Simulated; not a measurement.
**AlN with Cd replacing Al — gradients around a point defect**

Defect: Cd replacing Al, cell charge -1, 32 atoms; a supercell of AlN (wurtzite type, P6_3mc) built from a COD entry, with the ions relaxed around the defect (PBE).

Space group P3m1 (No. 156); a = 6.2260, c = 9.9620 Å, γ = 120.00°.

| site | Wyckoff | site symmetry | x | y | z |
| --- | --- | --- | --- | --- | --- |
| Cd | 1a | 3m. | 0.0000 | 0.0000 | 0.0097 |
| Al2 | 1a | 3m. | 0.0000 | 0.0000 | 0.4937 |
| Al3 | 3d | .m. | 0.0046 | 0.5023 | 0.9961 |
| Al4 | 3d | .m. | 0.9984 | 0.4992 | 0.5004 |
| Al9 | 3d | .m. | 0.1687 | 0.8313 | 0.2541 |
| Al10 | 3d | .m. | 0.1672 | 0.8328 | 0.7468 |
| Al15 | 1c | 3m. | 0.6667 | 0.3333 | 0.2462 |
| Al16 | 1c | 3m. | 0.6667 | 0.3333 | 0.7507 |
| N17 | 1a | 3m. | 0.0000 | 0.0000 | 0.2267 |
| N18 | 1a | 3m. | 0.0000 | 0.0000 | 0.6858 |
| N19 | 3d | .m. | 0.0015 | 0.5007 | 0.1900 |
| N20 | 3d | .m. | 0.9960 | 0.4980 | 0.6876 |
| N25 | 3d | .m. | 0.1697 | 0.8303 | 0.4440 |
| N26 | 3d | .m. | 0.1817 | 0.8183 | 0.9306 |
| N31 | 1c | 3m. | 0.6667 | 0.3333 | 0.4371 |
| N32 | 1c | 3m. | 0.6667 | 0.3333 | 0.9415 |

One atom of each set is listed.

Computed with an electronic-structure code: DFT, PBE, plane waves and PAW, scalar-relativistic, 420 eV cutoff, Γ-centred 4×4×2 k-points, Fermi–Dirac smearing 0.01 eV, cell charge -1.

V_zz is the principal component of the electric field gradient with the largest magnitude, η = (V_xx − V_yy)/V_zz and C_Q = eQV_zz/h.

Moments used: Q(14N) = 20.44 mb; Q(27Al) = 146.6 mb. A dash for C_Q marks nuclei without such a moment.

The last gradient column comes from a run on the pure host: its own cell of 4 atoms at the same lattice, PBE, 12×12×7 k-points, ions relaxed with PBE. Small differences can come from the two k-meshes. Its pressure is 4 GPa.

Problem. What gradients do the nuclei at and around the defect feel?

Solution. The run is not spin-polarised.

| site | atoms alike | distance (Å) | to the next image (Å) | V_zz (10²¹ V/m²) | η | C_Q (MHz) | V_zz (η) in the pure host |
| --- | --- | --- | --- | --- | --- | --- | --- |
| Cd | 1 | 0.00 | 6.23 | 3.30 | 0.00 | – | Al 0.48 (0.00) |
| N26 | 3 | 2.11 | 4.70 | 1.19 | 0.09 | 0.586 | -0.017 (0.00) |
| N17 | 1 | 2.16 | 6.59 | 1.05 | 0.00 | 0.517 | -0.017 (0.00) |
| Al9 | 3 | 3.04 | 5.33 | -1.31 | 0.48 | -4.63 | 0.48 (0.00) |
| Al3 | 3 | 3.12 | 3.12 | 2.02 | 0.23 | 7.18 | 0.48 (0.00) |
| Al10 | 3 | 3.18 | 5.42 | -1.02 | 0.31 | -3.62 | 0.48 (0.00) |
| N18 | 1 | 3.23 | 6.73 | -0.24 | 0.00 | -0.120 | -0.017 (0.00) |
| N19 | 3 | 3.59 | 3.59 | -0.26 | 0.57 | -0.128 | -0.017 (0.00) |
| N32 | 1 | 3.66 | 3.66 | 0.20 | 0.00 | 0.099 | -0.017 (0.00) |
| Al15 | 1 | 4.30 | 4.30 | 0.73 | 0.00 | 2.59 | 0.48 (0.00) |
| Al16 | 1 | 4.42 | 4.42 | 0.21 | 0.00 | 0.728 | 0.48 (0.00) |
| N20 | 3 | 4.47 | 4.47 | -0.60 | 0.25 | -0.298 | -0.017 (0.00) |
| N31 | 1 | 5.57 | 5.57 | -0.27 | 0.00 | -0.133 | -0.017 (0.00) |
| Al4 | 3 | 5.80 | 5.80 | 0.17 | 0.99 | 0.600 | 0.48 (0.00) |

The nearest sites are listed, then the nearest (where missing) and the farthest of each element: 14 of 16 sites, with |V_zz| up to 0.97 on the others.

Against the pure host, among the host's own atoms, the gradient tensor moves most on Al3 at 3.12 Å, by 1.69 along its most changed direction (V_zz from 0.48 to 2.02); on Al4, the farthest listed (5.80 Å), it moves by 0.59. On Al9 and Al4 the largest value lies along another axis than in the host, so the two V_zz can't be compared directly. On Al10 the defect's part outweighs the host's, and V_zz turns sign along the same axis.

The impurity has 4 N at 2.11–2.16 Å; also 1 N at 3.23 Å.

The defect repeats with the cell of 32 atoms, so it feels its images. Al3, N19, N32, Al15, Al16, N20 and N31 and others lie about as near to a second image as to the first, so V_zz and η there (zeros too) aren't those beside a lone defect. The relaxation keeps the site symmetry 3m of the start, so the impurity can move only along its axis; a start off the site could end lower. A uniform background compensates the cell's charge. Without spin–orbit coupling (the program notes it for Cd) the gradients can shift by some per cent, and by up to a factor of two, as the program warns. The cell keeps the host's lattice, and with the defect in it the PBE pressure is 7 GPa (in a charged cell this depends on the convention for the mean potential). Where η is near 1 the sign of V_zz means little.

Run times: of two timed runs behind this (inputs of 4 to 32 atoms), the shorter took 25 s of wall time and the longer 99 s, on one thread of Arm Neoverse N1 or Arm Neoverse V2. Launch command: `dft run input.yaml --threads 1 --pin off --max-ram 3072MiB --backend cpu --events-out ev --progress --plain --runs-dir out`. The machines were shared, so the times are rough. The program was a development build.
